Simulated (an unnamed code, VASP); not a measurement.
**Li2O: VASP beside the unnamed code**

INCAR

```
SYSTEM = Li2O
PREC     = Accurate       ! precision mode
ENCUT    = 600            ! plane-wave cutoff, eV
EDIFF    = 1E-6           ! SCF threshold, eV
ISMEAR   = 0              ! smearing method
SIGMA    = 0.02           ! smearing width, eV
LREAL    = .False.        ! projectors in reciprocal space
LASPH    = .True.         ! aspherical terms in the spheres
NELM     = 100            ! most SCF steps
ALGO     = Normal         ! electronic algorithm
ISIF     = 3              ! what is computed and relaxed
LWAVE    = .False.        ! write WAVECAR
LCHARG   = .False.        ! write CHGCAR
IBRION   = 2              ! ionic algorithm
NSW      = 80             ! ionic steps
EDIFFG   = -0.005         ! ionic threshold
```

File KPOINTS:

```
regular mesh
0
Gamma
  8 8 8
  0 0 0
```

File POSCAR:

```
Li2O
1.0
    0.0000000000      2.3050000000      2.3050000000
    2.3050000000      0.0000000000      2.3050000000
    2.3050000000      2.3050000000      0.0000000000
Li O
2 1
Direct
    0.2500000000      0.2500000000      0.2500000000
    0.7500000000      0.7500000000      0.7500000000
    0.0000000000      0.0000000000      0.0000000000
```

Input for the unnamed code:

```yaml
crystal:
  lattice:
    - [0.0, 2.305, 2.305]
    - [2.305, 0.0, 2.305]
    - [2.305, 2.305, 0.0]
  atoms:
    - { symbol: Li, position: [0.25, 0.25, 0.25] }
    - { symbol: Li, position: [0.75, 0.75, 0.75] }
    - { symbol: O, position: [0.0, 0.0, 0.0] }
scf:
  occupations: { method: gaussian, width: 0.02 }
output:
  forces: true
  stress: true
  eigenvalues: true
  write_density: true
  write_potential: true
  elf: true
  volumetric_format: npy
hamiltonian:
  xc: lda
kpoints:
  mp_grid: { grid: [8, 8, 8] }
relax:
  f_tol: 0.005
  cell: { stress_tol: 0.02 }
```

Alike in both runs: task relaxation of cell and atoms; functional LDA; k mesh 8 × 8 × 8; occupations gaussian, width 0.02 eV; no spin polarisation.

```csv
,VASP,unnamed code
version,VASP 6.6.1,unnamed code
potentials or method,"VASP PAW LDA potentials, release 64 (Li_sv, O)","scalar-relativistic, plane waves, PAW"
plane-wave cutoff (eV),600,420
valence electrons in the cell,12,12
```

|  | VASP | unnamed code | unnamed code less VASP |
| --- | --- | --- | --- |
| gap on the k mesh at the Fermi level, each at its own relaxed structure (eV) | 4.95 | 4.96 | +0.005 |
| relaxed volume (Å³/atom) | 7.52 | 7.56 | +0.042 |
| relaxed cell length with the largest relative difference (Å) | 3.172 | 3.178 | +0.0060 |
| energy change over the relaxation (meV/atom) | -14 | -12 | +1.7 |

Caveats: the cutoff is under 1.25 times the usual one of these potentials, so pressure, stress and relaxed cells hold a basis-set (Pulay) error (VASP). Zero-point motion and thermal expansion aren't in these numbers. LDA usually gives volumes a few per cent too small.

Run times:

|  | VASP | unnamed code |
| --- | --- | --- |
| wall time | not given | 2.8 s |
| run on | 1 core | 4 threads |
| processor | Intel Xeon Platinum 8488C (Sapphire Rapids) | Intel Xeon Platinum 8259CL (Skylake/Cascade Lake) |
| launch command | `mpirun -np 1 vasp_std > vasp.out` | `dft run input.yaml --threads 4 --pin off --max-ram 12288MiB --backend cpu --events-out ev --progress --plain --runs-dir out` |

Each run was timed once on a host shared with other jobs, which can slow it. The unnamed code's time covers its whole relaxation, of 8 steps. The unnamed code was a development build.
